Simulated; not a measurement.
An input (plane waves, PAW) for SiSe₂ that has something wrong with it:

```yaml
crystal:
  lattice:
    - [-4.8722381251, 3.20131245, 2.9435476906]
    - [4.8722381251, -3.20131245, 2.9435476906]
    - [4.8722381251, 3.20131245, -2.9435476906]
  atoms:
    - { symbol: Si, position: [0.25, 0.25, 0.0], spin: 2.0 }
    - { symbol: Si, position: [0.75, 0.75, 0.0] }
    - { symbol: Se, position: [0.198934091, 0.8772920495, 1.0762261405] }
    - { symbol: Se, position: [0.801065909, 0.1227079505, -0.0762261405] }
    - { symbol: Se, position: [0.698934091, 0.6227079505, 0.3216420415] }
    - { symbol: Se, position: [0.301065909, 0.3772920495, 0.6783579585] }
basis:
  ecutwfc: 500
  ecutrho_ratio: 4
kpoints:
  mp_grid: { grid: [6, 6, 6] }
hamiltonian:
  xc: r2scan
scf:
  occupations: { method: gaussian, width: 0.05 }
  max_iter: 100
output:
  forces: true
  stress: true
```

Launched as:
```sh
dft run input.yaml --threads 4 --pin off --max-ram 7168MiB --backend cpu --events-out ev --progress --plain --runs-dir out
```

Problem. What is wrong with it?

Solution. A moment without spin polarisation. Against the sound input: crystal.atoms[0].spin: 2.0 (the cap on iterations is only a precaution).

What the program printed:

```
Error: inconsistent input (magnetization.spin_polarized): false but per-atom `spin:`, `per_species`, `initial_magnetization`, `magnetic_field`, or `spin_locking` is set
```

The input was refused before any iteration. It ran for 0.03 s on 4 threads of Intel(R) Xeon(R) Platinum 8259CL CPU @ 2.50GHz (Skylake/Cascade Lake), on a shared host, peak memory 0.042 GiB. The run before the change (r²SCAN, 500 eV, 6×6×6 mesh) gave:

```tsv
run	P (GPa)	gap on the mesh (eV)	cell moment (μB)	largest force component (eV/Å)
sound	0.0	2.31	–	0.002
```

The chain of runs began from a cell as deposited in COD, expanded in volume.

Of that run: Kohn–Sham gaps of semilocal functionals lie under measured ones, often by a third or more. The structure is built of weakly bound chains, and this functional has no dispersion term, so their spacing and all that hangs on it (volume, the soft elastic constants, low modes, dielectric constants) are poorly given.
